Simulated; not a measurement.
## Calculated ⁴⁹Ti NMR of the central transition for TiH₈N₂F₆

Cell: a computed structure from the Materials Project (it need not be an observed phase).

```cif
data_TiH8N2F6
_symmetry_space_group_name_H-M 'P-3m1'
_symmetry_Int_Tables_number 164
_cell_length_a 5.8783
_cell_length_b 5.8783
_cell_length_c 4.6241
_cell_angle_alpha 90.000
_cell_angle_beta 90.000
_cell_angle_gamma 120.000
loop_
_atom_site_label
_atom_site_type_symbol
_atom_site_symmetry_multiplicity
_atom_site_Wyckoff_symbol
_atom_site_fract_x
_atom_site_fract_y
_atom_site_fract_z
Ti Ti 1 a 0.0000 0.0000 0.0000
H2 H 2 d 0.3333 0.6667 0.0879
H4 H 6 i 0.2391 0.4783 0.3862
N N 2 d 0.3333 0.6667 0.3088
F F 6 i 0.1519 0.8481 0.7700
```

One atom of each set is listed.

Level of theory: DFT, r2SCAN, plane waves and PAW, scalar-relativistic, 500 eV cutoff, Γ-centred 4×4×5 k-points, Fermi–Dirac smearing 0.02 eV.

⁴⁹Ti has I = 7/2 and Q = 247.0 mb (Pyykkö 2018); at 18.8 T its Larmor frequency is ν₀ = 45.2 MHz. Only the quadrupole interaction is simulated: positions count from each site's isotropic chemical shift, and J coupling is left out, as are shift anisotropy and dipolar coupling, which fast spinning averages.

Task: Give C_Q, η, the quadrupolar product P_Q = |C_Q|(1 + η²/3)^½, the second-order isotropic shift and the breadth of the pattern (fast magic-angle spinning) for each Ti site.

Result: 

| site | first shell | C_Q (MHz) | η | P_Q (MHz) | δ_QIS (ppm) | breadth (kHz) |
| --- | --- | --- | --- | --- | --- | --- |
| Ti | 6 F at 1.88 Å | 3.87 | 0.00 | 3.87 | -18.7 | 1.82 |

δ_QIS = −(ν_Q²/30ν₀²)[I(I+1) − 3/4](1 + η²/3) × 10⁶ ppm with ν_Q = 3|C_Q|/[2I(2I−1)]; it falls as 1/B₀² in ppm, and the breadth as 1/B₀ in kHz.

An axis of threefold or higher order runs through Ti, so V_zz lies along it and η is zero.

Cost: the run behind this (17 atoms in its input) took 20 s on one thread of Arm Neoverse V1. Command: `dft run input.yaml --threads 1 --pin off --max-ram 2560MiB --backend cpu --events-out ev --progress --plain --runs-dir out`. The host was shared, so the time is rough. The program was a development build.
